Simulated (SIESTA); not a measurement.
# LaP under changes of volume

One of the cells (27.339 Å³/atom); the others are scaled copies at fixed shape and fractional positions:

```
CELL_PARAMETERS angstrom
0.00000 3.01250 3.01250
3.01250 0.00000 3.01250
3.01250 3.01250 0.00000
ATOMIC_POSITIONS crystal
La 0.00000 0.00000 0.00000
P 0.50000 0.50000 0.50000
```

| Property | Result |
| --- | --- |
| Program | SIESTA 5.4.2 |
| Functional | LDA |
| Potentials or basis | PseudoDojo 0.4 standard (PBE and LDA files) |
| Basis | DZP (energy shift 0.003 Ry; two zetas on semicore shells) |
| Grid cutoff | 800 Ry |
| Energy shift | 0.003 Ry |
| k mesh | 8 × 8 × 8 |
| Occupations | fermi-dirac, width 0.05 eV |
| Spin | no spin polarisation |

```tsv
volume (Å³/atom)	energy over the lowest point (meV/atom)	pressure (GPa)
25.699	9.93	3.3
26.245	1.96	1.4
26.792	0.00	-0.3
27.339	3.76	-1.9
27.886	?	?
28.432	25.65	-4.6
28.979	43.14	-5.6
```

Task: What does the run at 27.886 Å³/atom give?

Result: Energy over the lowest point 12.41 meV/atom; pressure -3.2 GPa.

Worked out: A Birch-Murnaghan fit of order 3 (a polynomial in V^(-2/3)) to the other rows has its minimum at 26.70 Å³/atom with B0 = V·E''(V) = 81 GPa and B' = 3.7. It gives 12.41 meV/atom at 27.886 Å³/atom, against the run's 12.41, and -dE/dV = -3.2 GPa, against -3.2.

Energies are extrapolated to zero smearing.

Caveats: the potentials were made for another functional, which shifts forces and pressure; the basis of atomic orbitals isn't converged, which shifts pressures, moduli and gaps.

Timing: 7 timed runs behind this (LDA single point; inputs of 2 atoms) took 37 to 46 s of wall time each (median 40 s), on one thread of Intel Xeon 6975P-C (Granite Rapids). Launch command of the longest: `siesta LaP.fdf > LaP.out 2>&1`. The hosts were shared with other jobs.
